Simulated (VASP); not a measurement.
RuN:

```
Ru N
1.0
     0.00000    2.28214    2.28214
     2.28214    0.00000    2.28214
     2.28214    2.28214    0.00000
Ru N
1 1
Direct
  0.00000 0.00000 0.00000
  0.25000 0.25000 0.25000
```

The cell comes from a database or a generator and needn't be the stable form of this composition.

| Item | Value |
| --- | --- |
| Program | VASP 6.6.1 |
| Task | single point |
| Functional | PBE |
| Potentials or basis | VASP PAW PBE potentials, release 64 (Ru_pv, N) |
| Cutoff | 520 eV |
| k mesh | 10 × 10 × 10 |
| Occupations | fermi-dirac, width 0.05 eV |
| Spin | no spin polarisation |

On this cell: pressure -2.7 GPa; largest force zero by symmetry; band gap on the k mesh none (metal or under the smearing width).

The same run follows on a disturbed copy (atoms moved at random, drawn with an rms of 0.05 Å):

```
Ru N
1.0
     0.00000    2.28214    2.28214
     2.28214    0.00000    2.28214
     2.28214    2.28214    0.00000
Ru N
1 1
Direct
  0.98410 0.00431 0.01264
  0.24401 0.26279 0.24652
```

Question: What does the disturbed cell give?

Answer: The energy (extrapolated to zero smearing) moves by +6.3 meV/atom; pressure -2.5 GPa; largest force 0.542 eV/Å; band gap on the k mesh none (metal or under the smearing width).

Forces in eV/Å, atoms in the order of the input:
```
Ru  -0.183 -0.140  0.491
N    0.183  0.140 -0.491
```

Stress tensor (GPa, compression positive):
```
-2.41 -3.12  0.88
-3.12 -2.38  1.16
 0.88  1.16 -2.66
```

Of two timed runs behind this (PBE single point; inputs of 2 atoms), the shorter took 8.9 s of wall time and the longer 64 s, on one MPI rank of Intel Xeon Platinum 8559C (Emerald Rapids). Launch command: `mpirun -np 1 vasp_std > vasp.out`. The hosts were shared with other jobs, which can slow a run.
